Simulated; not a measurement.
A plane-wave DFT run (scalar-relativistic PAW potentials unless the input names others): input and command.

```yaml
crystal:
  lattice:
    - [4.0242371933, 0.0, 0.0]
    - [-2.0121185966, 3.4850916403, 0.0]
    - [0.0, 0.0, 4.971468647]
  atoms:
    - { symbol: Al, position: [0.3333333333, 0.6666666667, 0.1931709794] }
    - { symbol: Al, position: [0.6666666667, 0.3333333333, 0.8068290206] }
    - { symbol: Ni, position: [0.3333333333, 0.6666666667, 0.6890578171] }
    - { symbol: Ni, position: [0.6666666667, 0.3333333333, 0.3109421829] }
    - { symbol: Ni, position: [0.0, 0.0, 0.5] }
    - { symbol: Ni, position: [0.0, 0.0, 0.0] }
basis:
  ecutwfc: 420
  xc_grid: 2
kpoints:
  mp_grid: { grid: [12, 12, 8] }
hamiltonian:
  xc: pbe
scf:
  occupations: { method: gaussian, width: 0.1 }
  eigensolver: { kind: davidson }
  convergence: { dr2_threshold: 1.0e-05 }
output:
  forces: true
  eigenvalues: true
  stress: true
```

```bash
dft run input.yaml --threads 1 --pin off --max-ram 2560MiB --backend cpu --events-out ev --progress --plain --runs-dir out
```

Abridged log:
```
Warning: scf.convergence.dr2_threshold = 1e-5 eV is looser than this run's default, which is 1e-7 eV or tighter. The error in the forces grows as the threshold's square root, so leave the key out unless less accurate forces are enough
Warning: output.stress: scf.convergence.dr2_threshold = 1e-5 eV is looser than the 6e-10 eV advised for a printed stress (1e-10 eV for each atom of the cell: 6). ...
Basis set: ecut = 420 eV, 1385 PW (Γ), exchange–correlation on 54×54×72 points (8 copies of the dense FFT grid, shifted against one another)
Bands: 47, of which v1, the nominal top of the filled ones, is band 39 counted from 1 (38 counted from 0)
Symmetry: 12 space group operations
k-points: 131 of 1152
SCF iter   1: F=—  HF=-24436.868179 eV  |F-HF|=—  |Δ(HF+E_count)|=         —  Δρ=1.22e-2  dr2=8.85e-2  ethr=1.77e-3  ⟨swp⟩=10.0  Hψ=29036  notcnv=0
SCF iter   2: F=—  HF=-24436.865853 eV  |F-HF|=—  |Δ(HF+E_count)|=   2.33e-3  Δρ=4.79e-3  dr2=1.60e-2  ethr=1.13e-4  ⟨swp⟩=4.1  Hψ=12964  notcnv=0  defer=59
SCF iter   3: F=—  HF=-24436.865315 eV  |F-HF|=—  |Δ(HF+E_count)|=   5.37e-4  Δρ=8.69e-4  dr2=5.10e-4  ethr=9.33e-7  ⟨swp⟩=4.0  Hψ=27218  notcnv=0  defer=2
SCF iter   4: F=—  HF=-24436.865224 eV  |F-HF|=—  |Δ(HF+E_count)|=   9.09e-5  Δρ=2.85e-4  dr2=5.69e-5  ethr=6.54e-7  ⟨swp⟩=3.0  Hψ=11968  notcnv=0  defer=1
SCF iter   5: F=—  HF=-24436.865224 eV  |F-HF|=—  |Δ(HF+E_count)|=   2.44e-7  Δρ=1.61e-4  dr2=1.22e-5  ethr=7.30e-8  ⟨swp⟩=3.0  Hψ=12715  notcnv=0
SCF iter   6: F=-24436.865222 eV  HF=-24436.865223 eV  |F-HF|=1.13e-6  |Δ(HF+E_count)|=   1.52e-6  Δρ=4.72e-5  dr2=1.68e-6  ethr=1.56e-8  ⟨swp⟩=3.0  Hψ=12325  notcnv=0
SCF 1 converged in 6 iterations: F = -24436.865222 eV  dr2 = 1.68e-6
  Residual-converged pass: ⟨swp⟩=3.1  Hψ=16349  notcnv=0  max |occ|·‖R‖ = 6.7e-5 eV (tolerance 6.7e-5 eV) dr2=1.78e-6  dr2_onsite=6.21e-7  max |Δocc| = 3.2e-8
SCF converged after 6 iterations
Free energy (F): -24436.865222 eV
Harris-Foulkes:  -24436.865223 eV  (|F-HF|=1.13e-6)
Internal energy: -24436.850937 eV  (E = F + TS)
E sigma→0 (E₀):  -24436.858079 eV
Entropy (-TS):   -0.014285 eV (-2.381 meV/atom)
Fermi energy:    15.029349 eV
--- Forces (eV/Å), atoms counted from 1 ---
  atom   1  Al     0.00000000     0.00000000    -0.00062874
  atom   2  Al     0.00000000     0.00000000     0.00062874
  atom   3  Ni     0.00000000     0.00000000     0.00046613
  atom   4  Ni     0.00000000     0.00000000    -0.00046613
  atom   5  Ni     0.00000000     0.00000000     0.00000000
  atom   6  Ni     0.00000000     0.00000000     0.00000000
--- Stress (GPa, compression-positive) ---
       -0.006983       0.000000       0.000000
        0.000000      -0.006983       0.000000
        0.000000       0.000000      -0.034635
  P = ⅓ Tr σ = -0.0162 GPa (-0.162 kbar)
```

Apart from outputs, empty bands and the relaxation, which only the reference makes, the input differs from a reference run on usual settings in basis.xc_grid: not typed → 2; scf.eigensolver.kind: not typed → "davidson"; scf.convergence.dr2_threshold: not typed → 1e-05. The reference, at the same geometry, ended its own course with pressure -0.02 GPa, largest force 0.001 eV/Å, no gap on the mesh. This run converged in 6 SCF iterations with an energy at zero smearing within 0.01 meV/atom of the reference's, pressure -0.02 GPa, largest force 0.001 eV/Å, no gap on the mesh. Its SCF threshold is looser than usual, yet energy, pressure and forces hardly moved.

Time and hardware: of two timed runs behind this (inputs of 6 atoms), the shorter took 75 s of wall time and the longer 4 min, on one thread (processor not recorded). Of these: PBE cell relaxation, 4 min. The program was a development build.
